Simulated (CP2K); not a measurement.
**CSO under changes of volume**

One of the cells (26.051 Å³/atom); the others are scaled copies at fixed shape and fractional positions:

```xyz
3
Lattice="4.4638 0.0000 0.0000 -1.4332 4.2274 0.0000 -0.5424 -0.7567 4.1416" Properties=species:S:1:pos:R:3 pbc="T T T"
S     0.4029    0.5621    4.1354
O     2.1384    2.9830    1.8075
C     1.6242    2.2656    1.0286
```

The cell comes from a database or a generator and needn't be the stable form of this composition.

* Program: CP2K 2026.2
* Functional: PBEsol
* Potentials or basis: POTENTIAL_UZH S GTH-PBE-q6, O GTH-PBE-q6, C GTH-PBE-q4; TZVP-MOLOPT-PBE-GTH basis
* Density cutoff: 8163 eV
* k mesh: 7 × 7 × 7
* Occupations: fermi-dirac, width 0.05 eV
* Spin: no spin polarisation

```csv
volume (Å³/atom),energy over the lowest point (meV/atom),pressure (GPa),gap on the mesh (eV),largest force (eV/Å)
24.488,?,?,?,?
25.009,12.68,3.4,5.03,1.759
25.530,4.10,1.9,4.98,1.133
26.051,0.01,0.6,4.92,0.561
26.572,0.00,-0.6,4.87,0.682
27.093,3.70,-1.7,4.82,1.363
27.614,10.78,-2.7,4.76,2.023
```

Problem. What does the run at 24.488 Å³/atom give?

Solution. Energy over the lowest point 26.20 meV/atom; pressure 5.0 GPa; gap on the mesh 5.08 eV; largest force 2.677 eV/Å.

Worked out: A Birch-Murnaghan fit of order 3 (a polynomial in V^(-2/3)) to the other rows has its minimum at 26.31 Å³/atom with B0 = V·E''(V) = 60 GPa and B' = 3.8 at fixed shape and positions, which overstates the stiffness. It gives 26.20 meV/atom at 24.488 Å³/atom, against the run's 26.20, and -dE/dV = 5.0 GPa, against 5.0. A straight line through the other rows of the gap, of slope -2.71 eV per unit of ln V, extrapolates to 5.09 eV, against the run's 5.08.

Energies are extrapolated to zero smearing.

Caveats: the potentials were made for another functional, which shifts forces and pressure; an odd mesh through Γ misses points on the zone boundary, where band edges often lie; the basis of atomic orbitals isn't converged, which shifts pressures, moduli and gaps.

Time and hardware: 7 timed runs behind this (PBEsol single point; inputs of 3 atoms) took 21 to 31 s of wall time each (median 23 s), on one thread of Arm Neoverse N1. Launch command: `OMP_NUM_THREADS=1 cp2k.psmp -i cso_eos.inp -o cso_eos.out`. The hosts were shared, so the times are rough.
